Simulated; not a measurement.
**Does relaxation matter for the field gradients of BN with Mn replacing B?**

Start: a supercell of BN (space group Fmm2) built from a Materials Project structure (computed, not necessarily an observed phase), with all atoms left at the host's positions.

```
Mn B N
1.0
     0.00000    6.99063    4.33218
     3.75490    0.00000    6.49827
     5.00653   13.98126    0.00000
Mn B N
1 23 24
Direct
  0.00002 0.00002 0.24999
  0.00002 0.00002 0.49999
  0.00002 0.00002 0.74999
  0.00002 0.00002 0.99999
  0.00002 0.33335 0.24999
  0.00002 0.33335 0.49999
  0.00002 0.33335 0.74999
  0.00002 0.33335 0.99999
  0.00002 0.66668 0.24999
  0.00002 0.66668 0.49999
  0.00002 0.66668 0.74999
  0.00002 0.66668 0.99999
  0.50002 0.00002 0.24999
  0.50002 0.00002 0.49999
  0.50002 0.00002 0.74999
  0.50002 0.00002 0.99999
  0.50002 0.33335 0.24999
  0.50002 0.33335 0.49999
  0.50002 0.33335 0.74999
  0.50002 0.33335 0.99999
  0.50002 0.66668 0.24999
  0.50002 0.66668 0.49999
  0.50002 0.66668 0.74999
  0.50002 0.66668 0.99999
  0.33333 0.22222 0.08334
  0.33333 0.22222 0.33334
  0.33333 0.22222 0.58334
  0.33333 0.22222 0.83334
  0.33333 0.55555 0.08334
  0.33333 0.55555 0.33334
  0.33333 0.55555 0.58334
  0.33333 0.55555 0.83334
  0.33333 0.88888 0.08334
  0.33333 0.88888 0.33334
  0.33333 0.88888 0.58334
  0.33333 0.88888 0.83334
  0.83333 0.22222 0.08334
  0.83333 0.22222 0.33334
  0.83333 0.22222 0.58334
  0.83333 0.22222 0.83334
  0.83333 0.55555 0.08334
  0.83333 0.55555 0.33334
  0.83333 0.55555 0.58334
  0.83333 0.55555 0.83334
  0.83333 0.88888 0.08334
  0.83333 0.88888 0.33334
  0.83333 0.88888 0.58334
  0.83333 0.88888 0.83334
```

Atoms are numbered from 1 in the order listed; like atoms form one site, named after its first atom.

Level of theory: DFT, PBE, plane waves and PAW, scalar-relativistic, collinear spin, 420 eV cutoff, Γ-centred 4×3×2 k-points, Fermi–Dirac smearing 0.01 eV, cell charge -1. Start moments as typed (μB): 5 on each Mn, none on the rest.

The largest force at the start is 18 eV/Å. Relaxing the ions at fixed cell moves them by 1.578 Å at most (atom 1, Mn) and 0.453 Å rms.

```tsv
site	atom	moved (Å)	first shell before	first shell after	V_zz before (10²¹ V/m²)	η before
Mn	1	1.578	3 N at 1.44 Å	6 N at 1.90–2.32 Å; also 3 B at 2.30 Å	3.25	0.95
B2	2	0.412	3 N at 1.44 Å	3 N at 1.44–1.46 Å, 1 Mn at 2.30 Å	2.76	0.02
B9	9	0.397	3 N at 1.44 Å	3 N at 1.42–1.47 Å	1.56	0.37
B14	14	0.385	3 N at 1.44 Å	3 N at 1.42–1.46 Å	1.75	0.32
B16	16	0.391	3 N at 1.44 Å	3 N at 1.42–1.46 Å	1.87	0.30
B18	18	0.357	3 N at 1.44 Å	3 N at 1.42–1.46 Å	1.73	0.34
B22	22	0.390	3 N at 1.44 Å	3 N at 1.44–1.45 Å	2.32	0.01
B24	24	0.374	3 N at 1.44 Å	3 N at 1.42–1.46 Å	1.65	0.35
N27	27	0.365	3 B at 1.44 Å	3 B at 1.44–1.46 Å	-0.32	0.50
N30	30	0.384	3 B at 1.44 Å	3 B at 1.45–1.46 Å	-0.42	0.19
N33	33	0.564	2 B at 1.44 Å, 1 Mn at 1.44 Å	2 B at 1.42 Å, 1 Mn at 1.90 Å	-1.96	0.33
N34	34	0.387	3 B at 1.44 Å	3 B at 1.45–1.46 Å	-0.53	0.11
N36	36	0.369	3 B at 1.44 Å	3 B at 1.44–1.45 Å	-0.39	0.23
N38	38	0.547	2 B at 1.44 Å, 1 Mn at 1.44 Å	2 B at 1.42 Å, 1 Mn at 1.90 Å	-1.97	0.31
N46	46	0.648	1 Mn at 1.44 Å, 2 B at 1.44 Å	2 B at 1.42 Å, 1 Mn at 1.90 Å	-1.93	0.31
N47	47	0.386	3 B at 1.44 Å	3 B at 1.45 Å	-0.37	0.16
```

(1) What are V_zz and η after the relaxation?

Answers

(1) 

```tsv
site	atom	V_zz after	η after	change of V_zz
Mn	1	4.74	0.02	–
B2	2	1.90	0.15	-0.86
B9	9	2.69	0.22	+1.13
B14	14	2.65	0.26	+0.90
B16	16	2.65	0.27	+0.78
B18	18	2.65	0.26	+0.92
B22	22	2.67	0.05	+0.35
B24	24	2.68	0.25	+1.03
N27	27	-0.53	0.32	-0.21
N30	30	1.36	0.36	+1.78
N33	33	-1.85	0.78	+0.11
N34	34	1.35	0.39	+1.88
N36	36	-0.47	0.06	-0.08
N38	38	-1.95	0.80	+0.02
N46	46	-1.93	0.78	0.00
N47	47	1.38	0.32	+1.75
```

The largest change of V_zz along a kept axis is on N34, from -0.53 to 1.35. The whole tensor moves most on Mn, by 7.91 along its most changed direction. Small gradients that grow severalfold: N30 (-0.42 to 1.36), N47 (-0.37 to 1.38). In per cent, |V_zz| changes by -31 to +15 on B (all sites that start above 2, bar those whose gradient vanishes or changes sign or whose main axis turns by over 40°). Where |V_zz| stays above 0.1 and the axes keep their order, η moves most on N27, from 0.50 to 0.32. On N38, N33, N46, B16, B14, B18, B24, B9 and 3 more sites (not all in the table) V_xx and V_yy change places (or their axes turn by over 50°), so the two values of η hide a larger change. V_zz changes sign on N34 (axis turned by 34°), N30 (axis turned by 35°), N47 (axis turned by 38°). On Mn, N42, N44, N48, N35, N31 (not all in the table) the largest principal value lies along another axis in the second run, so the two V_zz can't be compared directly. The table leaves out 32 of the 48 sites, with |V_zz| up to 2.78; their tensors move by 1.26 at most along any direction. The statements above cover all sites. The electronic state changes along with the positions (absolute moment from 1.2 to 1.4 μB, a gap opens), so the changes aren't those of geometry alone. The host's own positions weren't relaxed first, so part of the change far from the defect can be the host's relaxation.

The defect repeats with the cell of 48 atoms, so it feels its images: sites between two images don't show the values beside a lone defect, and zeros or small values of η there can come from the images' arrangement. B and N carry a gradient in the pure host already, so the values there aren't the defect's effect alone. A uniform background compensates the cell's charge. The run lost most of its start moments on Mn; a state with other moments may lie lower.
Before: The defect cell has no gap above 0.1 eV on its mesh, so the values can hang on the smearing and the k-mesh. The cell keeps the host's lattice, where the PBE pressure is 13 GPa (in a charged cell this depends on the convention for the mean potential). The neighbours have not yet relaxed around the defect (largest force 18 eV/Å), so the values at and beside it are those of a strained start, not of the defect in a real crystal.
After: With a gap of 1.0 eV on this mesh, small gradients can still move by 0.1 × 10²¹ V/m² or more as the k-mesh gets denser.

Cost: of two timed runs behind this (inputs of 48 atoms), the shorter took 2.7 min of wall time and the longer 32 min, on 4 threads of Arm Neoverse V1. Launch command: `dft run input.yaml --threads 4 --pin off --max-ram 8192MiB --backend cpu --events-out ev --progress --plain --runs-dir out`. The machines were shared, so the times are rough. The program was a development build.
